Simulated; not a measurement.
# SbAs: one input, then a changed one

The cell is COD entry 9001315, as deposited and not checked against the literature; nothing was relaxed. The listed cell was then made from it by scaling, straining or moving an atom.

First run: DFT, LDA, all-electron LAPW, scalar-relativistic.

Command: `dft run input.yaml --threads 1 --pin off --max-ram 2048MiB --backend cpu --events-out ev --progress --plain --runs-dir out` The run took 20 s on 1 thread of Intel(R) Xeon(R) 6975P-C (Granite Rapids) (shared host), peak memory 0.59 GiB.

```yaml
crystal:
  lattice:
    - [1.9855462169, 1.1463556428, 3.563508745]
    - [-1.9855462169, 1.1463556428, 3.563508745]
    - [0.0, -2.2927112857, 3.563508745]
  atoms:
    - { symbol: Sb, position: [0.5, 0.5, 0.5] }
    - { symbol: As, position: [0.0, 0.0, 0.0] }
kpoints:
  mp_grid: { grid: [11, 11, 11] }
scf:
  occupations: { method: fermi_dirac, width: 0.05 }
hamiltonian:
  xc: lda
  pseudopotentials: { kind: all_electron, lapw: { basis_error: 0.001 } }
output:
  forces: true
  stress: true
  eigenvalues: true
```

Result: converged; pressure -2.86 GPa; no gap on the k mesh; 10 SCF iterations.

No spin–orbit coupling, which matters for the heavy atoms here.

A second input differs as follows:

```diff
@@ -11,4 +11,6 @@
 scf:
   occupations: { method: fermi_dirac, width: 0.05 }
+  mixing: { algorithm: anderson, beta: 0.005, ndim: 1 }
+  max_iter: 50
 hamiltonian:
   xc: lda
```

Q: Does the change harm the result?

A: Not here: the run converged; energy at zero smearing 0.0 meV/atom from the first run; pressure -2.86 GPa; no gap on the k mesh; 36 SCF iterations, so the odd setting did no harm in this case.
